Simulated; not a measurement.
## What moves the field gradients of YF3?

Cell of run 1: a structure deposited in the COD, atoms as given.

Space group Pnma (No. 62); a = 6.3537, b = 6.8545, c = 4.3953 Å.

| site | Wyckoff | site symmetry | x | y | z |
| --- | --- | --- | --- | --- | --- |
| Y | 4c | .m. | 0.3673 | 0.2500 | 0.0591 |
| F5 | 4c | .m. | 0.5227 | 0.2500 | 0.5910 |
| F9 | 8d | 1 | 0.1652 | 0.0643 | 0.3755 |

One atom of each set is listed.

Relaxed positions (PBE, cell held):

Y (0.3689, 0.2500, 0.0603)
F5 (0.5231, 0.2500, 0.5903)
F9 (0.1657, 0.0629, 0.3778)

All runs are DFT with the program (plane waves and PAW, scalar-relativistic unless spin–orbit coupling is named, Γ-centred meshes, Fermi–Dirac smearing where given) in this cell.

Run 1: PBE, atoms as given; 420 eV, 3×3×5 k-points, smearing 0.02 eV.
Run 2: PBE, atoms relaxed; 420 eV, 3×3×5 k-points, smearing 0.02 eV.
Run 3: r2SCAN, at the relaxed atoms; 500 eV, 3×3×5 k-points, smearing 0.02 eV.

| run | Y V_zz (η) | F5 V_zz (η) | F9 V_zz (η) |
| --- | --- | --- | --- |
| 1 | 6.83 (0.68) | -5.52 (0.42) | -5.23 (0.43) |
| 2 | 6.76 (0.52) | -5.60 (0.43) | -5.25 (0.47) |
| 3 | ? | ? | ? |

V_zz in 10²¹ V/m².

**Question.** Estimate the row of run 3.

**Answer.** Y: 6.99 (0.51); F5: -5.32 (0.38); F9: -5.00 (0.45). It lies nearest to run 2, from whose tensors on these sites it differs by 0.32 at most (largest principal value of the difference, on F5). Taken one at a time, the positions of the atoms (as given or relaxed) move the tensors on these sites by up to 0.65 (largest principal value of the change, on Y), the functional (r2SCAN with its higher cutoff) by 0.32 (F5).

Without spin–orbit coupling (the program notes it for Y) the gradients can shift by some per cent, and by up to a factor of two, as the program warns.

Cost: 3 timed runs behind this (inputs of 16 atoms) took 15 to 40 s of wall time each, on one thread of Intel Xeon Platinum 8259CL (Skylake/Cascade Lake). Launch command: `dft run input.yaml --threads 1 --pin off --max-ram 2560MiB --backend cpu --events-out ev --progress --plain --runs-dir out`. The hosts were shared, and the program was a development build.
